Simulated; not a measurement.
# CsAgCl2: a relaxation, part 2 of 3

Aim: relax the cell and atoms of CsAgCl2.

DFT PBE, scalar-relativistic, plane waves, PAW. The steps go on from the part before.

## Step 3: Relaxing cell and atoms

The input, input.yaml:

```yaml
crystal:
  lattice:
    - [2.1868, -9.5995, 0.0]
    - [2.1868, 9.5995, 0.0]
    - [0.0, 0.0, 5.685]
  atoms:
    - { symbol: Cs, position: [0.417, 0.583, 0.25] }
    - { symbol: Cs, position: [0.583, 0.417, 0.75] }
    - { symbol: Ag, position: [0.1999, 0.8001, 0.25] }
    - { symbol: Ag, position: [0.8001, 0.1999, 0.75] }
    - { symbol: Cl, position: [0.7801, 0.2199, 0.25] }
    - { symbol: Cl, position: [0.2199, 0.7801, 0.75] }
    - { symbol: Cl, position: [0.0705, 0.9295, 0.25] }
    - { symbol: Cl, position: [0.9295, 0.0705, 0.75] }
basis:
  ecutwfc: 420
kpoints:
  mp_grid: { grid: [6, 6, 6] }
hamiltonian:
  xc: pbe
scf:
  occupations: { method: gaussian, width: 0.02 }
output:
  forces: true
  stress: true
  eigenvalues: true
  write_density: true
  write_potential: true
  elf: true
  volumetric_format: npy
relax:
  adjacent_minimum: "off"
  f_tol: 0.005
  max_steps: 80
  cell: { stress_tol: 0.05 }
```

The run is started by

```console
$ dft run input.yaml --threads 4 --pin off --max-ram 9216MiB --backend cpu --events-out ev --progress --plain --runs-dir out
```

Standard output:

```text
Warning: RAYON_NUM_THREADS=4 ignored (pool sized by the plan → 4); use --threads N
basis.fft_grid_basis auto: the FFT boxes are laid along the combinations [[1, 1, 0], [0, 1, 0], [0, 0, 1]] of the cell's own vectors, 4.374, 9.845 and 5.685 Å long. The dense box has 30×72×40 points. Along the cell's own vectors, as sized, it would have 72×72×40, 2.40 times as many. Of the 8 symmetry operations that the crystal satisfies within crystal.symmetry.tolerance (time reversal apart; of a slab, those that keep its plane) the dense box along the cell's own vectors carries 8, and the one as laid loses 4 of those. basis.fft_grid_basis: typed keeps the cell's own vectors: state it where this run's energies or levels are differenced outside the engine with another run's, or held beside a run that keeps those vectors. Those combinations have planes normal to reciprocal vector 3, as the cell's own vectors have. Each planar average written beside output.write_density, output.write_potential has a row for each plane of the box: 40. The volumetric files lie along those combinations, not along the cell's own vectors: a cube or XSF file states them, and fields.json those of NumPy files.
Engine: dft, aarch64-unknown-linux-gnu
Pseudopotentials: kind: paw
Pseudopotential: Cs, paw, valence charge 9, recommended cutoff 420 eV (normal), Cs.paw
Pseudopotential: Ag, paw, valence charge 19, recommended cutoff 420 eV (normal), Ag.paw
Pseudopotential: Cl, paw, valence charge 7, recommended cutoff 420 eV (normal), Cl.paw
Functional definition: PBE
  parameter kappa = 0.804
  parameter beta = 0.06672455060314922
  exchange = pbe_x(kappa = kappa, mu = beta*pi^2/3)
  correlation = pbe_c(beta = beta)
Crystal: 8 atoms, lattice volume = 238.681 Å³
Basis set: ecut = 420 eV, 4685 PW (Γ), FFT grids on a1+a2, a2, a3, exchange–correlation on 60×144×80 points (8 copies of the dense FFT grid, shifted against one another)
Bands: 51, of which v1, the nominal top of the filled ones, is band 42 counted from 1 (41 counted from 0)
Symmetry: 8 space group operations
Space group: Cmcm (ITA 63), of the structure as read, at distance tolerance 6.2e-5 Å
k-points: 52 of 216
Non-local potential: Cs, projectors of the file, l = 0: 3, l = 1: 2, l = 2: 2, l = 3: 2
Non-local potential: Ag, projectors of the file, l = 0: 3, l = 1: 2, l = 2: 2, l = 3: 1
Non-local potential: Cl, projectors of the file, l = 0: 2, l = 1: 2, l = 2: 2
PAW form: soft (Blöchl's): semilocal exchange-correlation on the pseudo side does not see the compensation charge
PAW one-centre angular grid: Cs, 194 points (default); XC on 64 Gauss nodes
PAW one-centre angular grid: Ag, 590 points (default); XC on 64 Gauss nodes
PAW one-centre angular grid: Cl, 110 points (default); XC on 64 Gauss nodes
Initial density: superposition of atomic densities (neutral atoms: chi_scale 0, normalization atom), corrected by the library's trained network
Initial wavefunctions: pseudopotential atomic-orbital guess
Functional: x = pbe(κ = 0.804, μ = 0.2195149727645171), c = pbe(β = 0.06672455060314922)
SCF iter   1: F=—  HF=-30850.399207 eV  |F-HF|=—  |Δ(HF+E_count)|=         —  Δρ=5.03e-4  dr2=6.53e-4  ethr=1.77e-3  ⟨swp⟩=9.4  Hψ=11729  notcnv=0  defer=5
preconditioner: auto → Resta (q_TF=auto, 2.292 Å⁻¹)  ε∞=4.5  [insulator: Δε(μ)=2.321 eV  Ē_g=10.210 eV  σ=0.020 eV  W_gap=1.00  n_scr=50 (ndim 8)  ℏωp=19.2 eV  f_vac=0.055  D(μ)=0.00/eV (n_scr^D=0)  ε∞_Penn≈4.5]
SCF iter   2: F=—  HF=-30850.401376 eV  |F-HF|=—  |Δ(HF+E_count)|=   2.17e-3  Δρ=2.99e-4  dr2=3.12e-4  ethr=7.78e-7  ⟨swp⟩=3.0  Hψ=7053  notcnv=0  defer=146
SCF iter   3: F=—  HF=-30850.401532 eV  |F-HF|=—  |Δ(HF+E_count)|=   1.56e-4  Δρ=1.05e-4  dr2=4.30e-5  ethr=3.71e-7  ⟨swp⟩=2.0  Hψ=4150  notcnv=0  defer=146
SCF iter   4: F=—  HF=-30850.401566 eV  |F-HF|=—  |Δ(HF+E_count)|=   3.39e-5  Δρ=4.01e-5  dr2=7.08e-6  ethr=5.12e-8  ⟨swp⟩=2.0  Hψ=3883  notcnv=0  defer=146
SCF iter   5: F=—  HF=-30850.401569 eV  |F-HF|=—  |Δ(HF+E_count)|=   2.89e-6  Δρ=1.04e-5  dr2=3.36e-7  ethr=8.43e-9  ⟨swp⟩=2.0  Hψ=4108  notcnv=0  defer=146
SCF iter   6: F=-30850.401569 eV  HF=-30850.401569 eV  |F-HF|=2.41e-8  |Δ(HF+E_count)|=   3.33e-7  Δρ=5.78e-6  dr2=6.57e-8  ethr=1.19e-10  ⟨swp⟩=16.3  Hψ=20712  notcnv=0
SCF 1 converged in 6 iterations: F = -30850.401569 eV  dr2 = 6.57e-8
relax step   1: F+E_penalty+E_count = -30850.40156900 eV  Δ(F+E_penalty+E_count) = +0.000e0 eV  max|allowed force component| = 2.046e-1 eV/Å  Δτ_max = 0.0000 Å  P = +1.192 GPa  Ω = 238.681 Å³  (6 SCF iters, dr2 threshold 1.00e-7 eV, accepted)
Crystal: 8 atoms, lattice volume = 246.485 Å³
Basis set: ecut = 420 eV, 4825 PW (Γ), FFT grids on a1+a2, a2, a3, exchange–correlation on 60×144×80 points (8 copies of the dense FFT grid, shifted against one another)
Initial density: handed on by an earlier stage of this run
Initial wavefunctions: those handed on with the density
iter 1 solved again at ethr=3.21e-5 eV; its pass at ethr=3.10e-3 eV (dr2=2.70e-2 eV) is discarded
SCF iter   1: F=—  HF=-30850.461278 eV  |F-HF|=—  |Δ(HF+E_count)|=         —  Δρ=2.43e-3  dr2=2.74e-2  ethr=3.21e-5  ⟨swp⟩=3.4  Hψ=12540  notcnv=0  defer=2
preconditioner: auto → Resta (q_TF=auto, 2.280 Å⁻¹)  ε∞=4.5  [insulator: Δε(μ)=2.394 eV  Ē_g=10.147 eV  σ=0.020 eV  W_gap=1.00  n_scr=54 (ndim 8)  ℏωp=18.9 eV  f_vac=0.064  D(μ)=0.00/eV (n_scr^D=0)  ε∞_Penn≈4.5]
SCF iter   2: F=—  HF=-30850.454909 eV  |F-HF|=—  |Δ(HF+E_count)|=   6.37e-3  Δρ=1.11e-3  dr2=6.33e-3  ethr=3.21e-5  ⟨swp⟩=4.0  Hψ=4800  notcnv=0
SCF iter   3: F=—  HF=-30850.453173 eV  |F-HF|=—  |Δ(HF+E_count)|=   1.74e-3  Δρ=2.69e-4  dr2=5.18e-4  ethr=7.54e-6  ⟨swp⟩=3.1  Hψ=4724  notcnv=0  defer=1
SCF iter   4: F=—  HF=-30850.453073 eV  |F-HF|=—  |Δ(HF+E_count)|=   9.99e-5  Δρ=1.99e-4  dr2=1.05e-4  ethr=6.16e-7  ⟨swp⟩=2.0  Hψ=4118  notcnv=0
SCF iter   5: F=—  HF=-30850.453052 eV  |F-HF|=—  |Δ(HF+E_count)|=   2.13e-5  Δρ=5.96e-5  dr2=8.84e-6  ethr=1.25e-7  ⟨swp⟩=2.0  Hψ=4732  notcnv=0
SCF iter   6: F=-30850.453056 eV  HF=-30850.453056 eV  |F-HF|=5.13e-7  |Δ(HF+E_count)|=   3.84e-6  Δρ=1.33e-5  dr2=4.88e-7  ethr=9.52e-10  ⟨swp⟩=11.8  Hψ=22357  notcnv=0
SCF 2 converged in 6 iterations: F = -30850.453056 eV  dr2 = 4.88e-7
relax step   2: F+E_penalty+E_count = -30850.45305638 eV  Δ(F+E_penalty+E_count) = -5.149e-2 eV  max|allowed force component| = 1.151e-1 eV/Å  Δτ_max = 0.0707 Å  P = +0.350 GPa  Ω = 246.485 Å³  energy of the carried Pulay correction = -6.698e-4 eV  (6 SCF iters, dr2 threshold 8.00e-7 eV, accepted)
Crystal: 8 atoms, lattice volume = 251.275 Å³
Basis set: ecut = 420 eV, 4933 PW (Γ), FFT grids on a1+a2, a2, a3, exchange–correlation on 60×144×80 points (8 copies of the dense FFT grid, shifted against one another)
iter 1 solved again at ethr=1.04e-5 eV; its pass at ethr=3.10e-3 eV (dr2=8.71e-3 eV) is discarded
SCF iter   1: F=—  HF=-30850.467571 eV  |F-HF|=—  |Δ(HF+E_count)|=         —  Δρ=1.59e-3  dr2=8.80e-3  ethr=1.04e-5  ⟨swp⟩=3.1  Hψ=12415  notcnv=0
preconditioner: auto → Resta (q_TF=auto, 2.273 Å⁻¹)  ε∞=4.4  [insulator: Δε(μ)=2.376 eV  Ē_g=10.092 eV  σ=0.020 eV  W_gap=1.00  n_scr=54 (ndim 8)  ℏωp=18.7 eV  f_vac=0.070  D(μ)=0.00/eV (n_scr^D=0)  ε∞_Penn≈4.4]
SCF iter   2: F=—  HF=-30850.465378 eV  |F-HF|=—  |Δ(HF+E_count)|=   2.19e-3  Δρ=7.23e-4  dr2=2.19e-3  ethr=1.04e-5  ⟨swp⟩=2.6  Hψ=4227  notcnv=0
SCF iter   3: F=—  HF=-30850.464777 eV  |F-HF|=—  |Δ(HF+E_count)|=   6.01e-4  Δρ=1.71e-4  dr2=1.74e-4  ethr=2.60e-6  ⟨swp⟩=2.3  Hψ=4565  notcnv=0
SCF iter   4: F=—  HF=-30850.464743 eV  |F-HF|=—  |Δ(HF+E_count)|=   3.34e-5  Δρ=1.27e-4  dr2=4.47e-5  ethr=2.07e-7  ⟨swp⟩=2.1  Hψ=4412  notcnv=0
SCF iter   5: F=—  HF=-30850.464734 eV  |F-HF|=—  |Δ(HF+E_count)|=   9.56e-6  Δρ=3.49e-5  dr2=3.52e-6  ethr=5.32e-8  ⟨swp⟩=2.0  Hψ=4732  notcnv=0
SCF iter   6: F=-30850.464736 eV  HF=-30850.464735 eV  |F-HF|=1.34e-7  |Δ(HF+E_count)|=   1.63e-6  Δρ=9.19e-6  dr2=2.44e-7  ethr=9.52e-10  ⟨swp⟩=13.4  Hψ=21567  notcnv=0
SCF 3 converged in 6 iterations: F = -30850.464736 eV  dr2 = 2.44e-7
relax step   3: F+E_penalty+E_count = -30850.46473563 eV  Δ(F+E_penalty+E_count) = -1.168e-2 eV  max|allowed force component| = 4.496e-2 eV/Å  Δτ_max = 0.0369 Å  P = +0.045 GPa  Ω = 251.275 Å³  energy of the carried Pulay correction = -1.070e-3 eV  (6 SCF iters, dr2 threshold 8.00e-7 eV, accepted)
[... 13 lines left out ...]
relax step   4: F+E_penalty+E_count = -30850.46588818 eV  Δ(F+E_penalty+E_count) = -1.153e-3 eV  max|allowed force component| = 1.738e-2 eV/Å  Δτ_max = 0.0259 Å  P = +0.028 GPa  Ω = 252.402 Å³  energy of the carried Pulay correction = -1.164e-3 eV  (7 SCF iters, dr2 threshold 1.26e-7 eV, accepted)
[... 10 lines left out ...]
relax step   5: F+E_penalty+E_count = -30850.46606094 eV  Δ(F+E_penalty+E_count) = -1.728e-4 eV  max|allowed force component| = 1.837e-3 eV/Å  Δτ_max = 0.0076 Å  P = -0.006 GPa  Ω = 252.558 Å³  energy of the carried Pulay correction = -1.176e-3 eV  (6 SCF iters, dr2 threshold 1.89e-8 eV, accepted)
Initial wavefunctions: pseudopotential atomic-orbital guess (no wavefunctions were taken with the density)
iter 1 solved again at ethr=4.27e-7 eV; its pass at ethr=3.10e-3 eV (dr2=3.59e-4 eV) is discarded
SCF iter   1: F=—  HF=-30850.466980 eV  |F-HF|=—  |Δ(HF+E_count)|=         —  Δρ=7.72e-5  dr2=2.19e-6  ethr=4.27e-7  ⟨swp⟩=3.9  Hψ=18608  notcnv=0  defer=1
preconditioner: auto → Resta (q_TF=auto, 2.271 Å⁻¹)  ε∞=4.4  [insulator: Δε(μ)=2.349 eV  Ē_g=10.069 eV  σ=0.020 eV  W_gap=1.00  n_scr=54 (ndim 8)  ℏωp=18.7 eV  f_vac=0.072  D(μ)=0.00/eV (n_scr^D=0)  ε∞_Penn≈4.4]
SCF iter   2: F=—  HF=-30850.467079 eV  |F-HF|=—  |Δ(HF+E_count)|=   9.89e-5  Δρ=3.68e-5  dr2=6.10e-7  ethr=2.61e-9  ⟨swp⟩=2.0  Hψ=4844  notcnv=0  defer=1
SCF iter   3: F=—  HF=-30850.467107 eV  |F-HF|=—  |Δ(HF+E_count)|=   2.80e-5  Δρ=1.49e-5  dr2=7.52e-8  ethr=7.26e-10  ⟨swp⟩=2.6  Hψ=4395  notcnv=0  defer=1
SCF iter   4: F=—  HF=-30850.467112 eV  |F-HF|=—  |Δ(HF+E_count)|=   5.02e-6  Δρ=5.87e-7  dr2=6.22e-10  ethr=8.96e-11  ⟨swp⟩=2.0  Hψ=4834  notcnv=0  defer=1
SCF iter   5: F=-30850.467112 eV  HF=-30850.467112 eV  |F-HF|=2.55e-11  |Δ(HF+E_count)|=  5.24e-10  Δρ=9.91e-8  dr2=3.77e-11  ethr=1.00e-12  ⟨swp⟩=8.5  Hψ=13938  notcnv=0
SCF 6 converged in 5 iterations: F = -30850.467112 eV  dr2 = 3.77e-11
relax step   6: F+E_penalty+E_count = -30850.46711226 eV  Δ(F+E_penalty+E_count) = -1.051e-3 eV  max|allowed force component| = 1.835e-3 eV/Å  Δτ_max = 0.0000 Å  P = -0.009 GPa  Ω = 252.558 Å³  stress off target by 1.59e-2 GPa  SCF on the basis re-selected at this cell (its energy is not comparable with the rows above)  (5 SCF iters)
basis re-selected at this cell: Δ(F+E_penalty+E_count) = -1.051e-3 eV, ΔP = -0.003 GPa vs the last step (what re-selecting the basis moved, of the pressure what is left beyond the Pulay correction that the steps carried, after the strain that the cell walked since its last selection, with what the two solves' SCF thresholds leave and, on support functions, any second-order correction that the steps lacked; it is no measure of the basis error at this ecutwfc). This SCF's stress stands 1.59e-2 GPa from its target on what of the cell is left free (relax.cell.stress_tol is 5.00e-2 GPa) and its largest allowed force component is 1.83e-3 eV/Å (relax.f_tol is 5.00e-3 eV/Å): within both
SCF converged after 5 iterations
Free energy (F): -30850.467112 eV
Harris-Foulkes:  -30850.467112 eV  (|F-HF|=2.55e-11)
Internal energy: -30850.467112 eV  (E = F + TS)
E sigma→0 (E₀):  -30850.467112 eV
Fermi energy:    5.563915 eV
--- Per-component energies (eV) ---
  E_band       = -992.236988
  E_kinetic    = 1985.174362
  E_local      = -10812.118985  (includes V_loc(G=0)·N_el)
  E_nonlocal   = 341.096378
  E_hartree    = 4781.178006
  E_xc         = -1144.521612
  E_vxc        = -1207.350880  (∫ρ·V_xc dr)
  E_paw        = -20580.795503  (= ΣΔE_a)
  E_vpaw       = -861.395084  (= ΣTr[D̂ρ^β])
  E_aug_tail   = 0.000985  (compensation charges beyond the density's cutoff)
  E_ewald      = -5420.480743
  E_smearing   = -0.000000  (= −TS)
  E_closure    = -0.000000  (closes the sum)
  Σ components = -30850.467112   (vs F -30850.467112, Δ=0.00e0)
--- Forces (eV/Å), atoms counted from 1 ---
  atom   1  Cs     0.00000000     0.00028957     0.00000000
  atom   2  Cs     0.00000000    -0.00028957     0.00000000
  atom   3  Ag     0.00000000     0.00054645     0.00000000
  atom   4  Ag     0.00000000    -0.00054645     0.00000000
  atom   5  Cl     0.00000000     0.00123605     0.00000000
  atom   6  Cl     0.00000000    -0.00123605     0.00000000
  atom   7  Cl     0.00000000    -0.00183484     0.00000000
  atom   8  Cl     0.00000000     0.00183484     0.00000000
  max |Σ_I F_I| component: 0.00e0 eV/Å
--- Stress (GPa, compression-positive) ---
       -0.015879       0.000000       0.000000
        0.000000      -0.005148       0.000000
        0.000000       0.000000      -0.006858
  P = ⅓ Tr σ = -0.0093 GPa (-0.093 kbar)
--- Band table (eV; the first three rows and the last of 52) ---
  k-point 0: bands = ["-84.9637", "-84.9637", "-48.5087", "-48.5084", "-48.4957", "-48.4954", "-48.4813", "-48.4808", "-16.0989", "-16.0642", "-9.8585", "-9.5258", "-9.2506", "-9.1792", "-3.0706", "-3.0538", "-2.8637", "-2.8407", "-2.7620", "-2.6933", "0.7070", "0.9138", "1.1148", "1.1832", "1.2246", "1.2515", "1.3814", "2.2113", "2.2232", "2.4195", "2.6644", "2.6674", "2.7261", "2.7582", "2.9067", "3.0895", "3.2354", "3.3073", "3.6991", "3.8945", "4.0370", "4.1084", "6.7381", "8.0351", "9.1568", "9.2834", "9.5359", "9.8190", "9.8868", "10.6713", "10.9028"]
  k-point 1: bands = ["-84.9637", "-84.9637", "-48.5086", "-48.5084", "-48.4957", "-48.4954", "-48.4813", "-48.4808", "-16.0959", "-16.0659", "-9.8338", "-9.5449", "-9.2519", "-9.1906", "-3.0626", "-3.0340", "-2.8437", "-2.8359", "-2.7537", "-2.6940", "0.7273", "0.7919", "1.1343", "1.1971", "1.2193", "1.2466", "1.3579", "1.9932", "2.1910", "2.3321", "2.4263", "2.5931", "2.7156", "2.7268", "2.9274", "3.2144", "3.3706", "3.5072", "3.8433", "3.9135", "4.0166", "4.1023", "7.0189", "8.1664", "9.2576", "9.3218", "9.7608", "10.0131", "10.0753", "10.5223", "10.9502"]
  k-point 2: bands = ["-84.9637", "-84.9637", "-48.5086", "-48.5085", "-48.4956", "-48.4954", "-48.4812", "-48.4809", "-16.0882", "-16.0709", "-9.7677", "-9.6001", "-9.2511", "-9.2165", "-3.0403", "-3.0081", "-2.8150", "-2.8061", "-2.7335", "-2.6989", "0.7300", "0.7892", "1.0186", "1.1782", "1.2270", "1.2515", "1.3061", "1.3925", "2.1626", "2.2200", "2.4363", "2.5141", "2.7350", "2.7411", "2.9437", "3.0845", "3.6837", "3.6986", "3.9461", "3.9654", "4.0741", "4.0784", "7.7377", "8.4407", "9.4401", "9.4753", "10.3087", "10.3097", "10.4436", "10.5764", "11.1365"]
  k-point 51: bands = ["-84.9637", "-84.9637", "-48.5085", "-48.5085", "-48.4955", "-48.4955", "-48.4810", "-48.4810", "-16.0789", "-16.0789", "-9.6825", "-9.6825", "-9.2385", "-9.2385", "-3.0010", "-3.0010", "-2.8070", "-2.8070", "-2.7122", "-2.7122", "0.8845", "0.8845", "0.9266", "0.9266", "1.1071", "1.1071", "1.3809", "1.3809", "2.0838", "2.0838", "2.4788", "2.4788", "2.7507", "2.7507", "3.0665", "3.0665", "3.7882", "3.7882", "4.0009", "4.0009", "4.0068", "4.0068", "8.6333", "8.6333", "9.7802", "9.7802", "9.9802", "9.9802", "10.6216", "10.6216", "11.2252"]
--- Relaxed structure (5 steps of the walk, 5 accepted, 1 SCFs on fresh bases) ---
  F+E_penalty+E_count = -30850.46711226 eV   max|allowed force component| = 1.835e-3 eV/Å   (the final SCF, on the basis selected at the relaxed cell)
  cell:  # Å, volume = 252.5581 Å³
    - [2.2373208514981893, -9.764338530133744, 0.0]
    - [2.2373208514981893, 9.764338530133744, 0.0]
    - [0.0, 0.0, 5.780430949479808]
  atoms:
    - { symbol: Cs, position: [0.4142606272298361, 0.5857393727701639, 0.25] }
    - { symbol: Cs, position: [0.5857393727701639, 0.4142606272298361, 0.75] }
    - { symbol: Ag, position: [0.20080488006178615, 0.7991951199382139, 0.25] }
    - { symbol: Ag, position: [0.7991951199382139, 0.20080488006178615, 0.75] }
    - { symbol: Cl, position: [0.7735127569307547, 0.22648724306924523, 0.25] }
    - { symbol: Cl, position: [0.22648724306924523, 0.7735127569307547, 0.75] }
    - { symbol: Cl, position: [0.07061958745193248, 0.9293804125480676, 0.25] }
    - { symbol: Cl, position: [0.9293804125480676, 0.07061958745193248, 0.75] }
```

Run time: 74 s. Hardware: 4 threads of Arm Neoverse V1, shared host; peak memory 0.96 GiB.

The steps of the relaxation:

| step | E - E(step 1) (eV/cell) | largest force component (eV/Å) | pressure (GPa) | volume (Å³) |
| --- | --- | --- | --- | --- |
| 1 | 0.0000 | 0.2046 | 1.19 | 238.68 |
| 2 | -0.0515 | 0.1151 | 0.35 | 246.48 |
| 3 | -0.0632 | 0.0450 | 0.05 | 251.28 |
| 4 | -0.0643 | 0.0174 | 0.03 | 252.40 |
| 5 | -0.0645 | 0.0018 | -0.01 | 252.56 |
| 6 | -0.0655 | 0.0018 | -0.01 | 252.56 |

Step 1 is the start. Step 6 repeats the geometry before it on a plane-wave basis chosen anew for that cell, so its energy need not be comparable with the rows above.

Lengths and angles in the start's conventional setting:

|  | before | after | change |
| --- | --- | --- | --- |
| a (Å) | 4.374 | 4.475 | +2.3 % |
| b (Å) | 19.199 | 19.529 | +1.7 % |
| c (Å) | 5.685 | 5.780 | +1.7 % |
| volume (Å³/atom) | 29.84 | 31.57 | +5.8 % |
| shortest distance (Å) | 2.484 | 2.542 | +2.3 % |
| space group (0.01 Å) | Cmcm | Cmcm | same |

The run keeps the 8 symmetry operations of the start, so it could not have lowered the symmetry.

Axes a, b and c in the maps are those of this run's conventional cell (a, b, c = 4.475, 19.529, 5.780 Å).

Density in a lattice plane of the grid's cell (edges 19.53 and 5.78 Å, at 0.000 of the third edge), which holds Cs and Ag and Cl.

Values in e/Å³, 6 rows by 12 columns:
```
0.09 1.76 1.88 0.40 0.07 0.89 0.04 0.01 0.01 1.51 0.22 0.01
0.09 1.75 1.88 0.40 0.07 0.89 0.04 0.01 0.01 1.51 0.21 0.01
0.03 0.10 0.07 0.10 0.01 0.14 0.01 0.14 0.01 0.10 0.07 0.10
0.09 0.01 0.21 1.51 0.01 0.01 0.04 0.89 0.07 0.40 1.88 1.75
0.09 0.01 0.22 1.51 0.01 0.01 0.04 0.89 0.07 0.40 1.88 1.76
0.03 0.10 0.07 0.10 0.01 0.14 0.01 0.14 0.01 0.10 0.07 0.10
```
Columns run along the first of these edges and rows up along the second, over one cell in 12 and 6 even steps from the bottom left corner. Atoms in the plane (fractional): Cs at (0.59, 0.25), Cs at (0.41, 0.75), Ag at (0.80, 0.25), Ag at (0.20, 0.75), Cl at (0.23, 0.25), Cl at (0.77, 0.75), Cl at (0.93, 0.25), Cl at (0.07, 0.75).

ELF in the same plane.

Values, 6 rows by 12 columns:
```
0.50 0.81 0.40 0.24 0.24 0.45 0.17 0.01 0.02 0.85 0.71 0.01
0.50 0.81 0.40 0.24 0.24 0.46 0.17 0.01 0.02 0.86 0.71 0.00
0.02 0.53 0.07 0.15 0.01 0.61 0.00 0.61 0.01 0.15 0.07 0.53
0.50 0.00 0.71 0.86 0.02 0.01 0.17 0.46 0.24 0.24 0.40 0.81
0.50 0.01 0.71 0.85 0.02 0.01 0.17 0.45 0.24 0.24 0.40 0.81
0.02 0.54 0.07 0.15 0.01 0.62 0.00 0.62 0.01 0.15 0.07 0.54
```
Columns run along the first of these edges and rows up along the second, over one cell in 12 and 6 even steps from the bottom left corner. Atoms in the plane (fractional): Cs at (0.59, 0.25), Cs at (0.41, 0.75), Ag at (0.80, 0.25), Ag at (0.20, 0.75), Cl at (0.23, 0.25), Cl at (0.77, 0.75), Cl at (0.93, 0.25), Cl at (0.07, 0.75).

Both are smooth fields of the valence electrons: close to the nuclei they are not physical.

Outside the cores ELF peaks at 0.89 in the shell around Cl, 0.8 Å from Cl.

(Continued in part 3 of 3.)
